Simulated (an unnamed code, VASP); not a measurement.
## Two plane-wave programs on SnS2 (Berndtite-2T)

The input INCAR:

```
PREC     = Accurate       # precision mode
ENCUT    = 520            # plane-wave cutoff, eV
EDIFF    = 1E-6           # SCF threshold, eV
ISMEAR   = 0              # smearing method
SIGMA    = 0.020999999999999998 # smearing width, eV
LREAL    = False          # projectors in reciprocal space
LASPH    = True           # aspherical terms in the spheres
NELM     = 60             # most SCF steps
ALGO     = Normal         # electronic algorithm
ISIF     = 2              # what is computed and relaxed
LWAVE    = False          # write WAVECAR
LCHARG   = True           # write CHGCAR
GGA      = PE             # functional
LELF     = True           # ELF
LVHAR    = True
```

KPOINTS

```
Automatic mesh
0
Gamma
  8 8 5
```

The input POSCAR:

```
SnS2
1.0
    3.6390000000      0.0000000000      0.0000000000
   -1.8195000000      3.1514664444      0.0000000000
    0.0000000000      0.0000000000      5.8680000000
Sn S
1 2
Direct
    0.0000000000      0.0000000000      0.0000000000
    0.6666666667      0.3333333333      0.7500000000
    0.3333333333      0.6666666667      0.2500000000
```

Contents of input.yaml:

```yaml
crystal:
  lattice:
    - [3.639, 0.0, 0.0]
    - [-1.8195, 3.1514664444, 0.0]
    - [0.0, 0.0, 5.868]
  atoms:
    - { symbol: Sn, position: [0.0, 0.0, 0.0] }
    - { symbol: S, position: [0.6666666667, 0.3333333333, 0.75] }
    - { symbol: S, position: [0.3333333333, 0.6666666667, 0.25] }
hamiltonian:
  xc: pbe
  pseudopotentials: { kind: paw }
kpoints:
  mp_grid: { grid: [8, 8, 5] }
scf:
  occupations: { method: gaussian, width: 0.021 }
output:
  forces: true
  stress: true
  eigenvalues: true
```

Alike in both runs: task single point; functional PBE; k mesh 8 × 8 × 5; occupations gaussian, width 0.021 eV; no spin polarisation.

```csv
,VASP,unnamed code
version,VASP 6.6.1,unnamed code
potentials or method,"VASP PAW PBE potentials, release 64 (Sn_d, S)",unnamed-code PAW
plane-wave cutoff (eV),520,420
valence electrons in the cell,26,26
```

```tsv
	VASP	unnamed code	unnamed code less VASP
gap on the k mesh at the Fermi level (eV)	1.48	1.46	-0.014
least direct gap on the mesh (eV)	1.95	1.95	0.000
pressure (GPa)	4.2	4.3	+0.14
largest component of the traceless stress (GPa)	0.23	0.26	+0.026
rms of the force components (eV/Å)	0.114	0.117	+0.0035
```

Atom by atom the forces differ by 0.004 eV/Å (rms over components). The functional is the same, so the differences come from potentials, cutoffs and numerics.

Caveats: spin-orbit coupling is left out, which moves the levels of the heavy elements; this functional lacks dispersion, which binds the layers, so the pressure and a relaxed spacing across them are unreliable; an odd mesh through Γ misses points on the zone boundary, where band edges often lie (VASP); odd divisions of the mesh miss points on the zone boundary, where band edges often lie, so the gap on the mesh can be too wide (unnamed code).

Time and hardware:

- unnamed code: 5.8 s of wall time on 2 threads of an Intel Xeon at 2.5 GHz (Skylake/Cascade Lake), started by `dft run input.yaml --threads 2 --pin off --max-ram 5632MiB --backend cpu --events-out ev --progress --plain --runs-dir out`.

Each run was timed once on a host shared with other jobs, which can slow it. A run may also have computed things that aren't shown. The unnamed code was a development build.
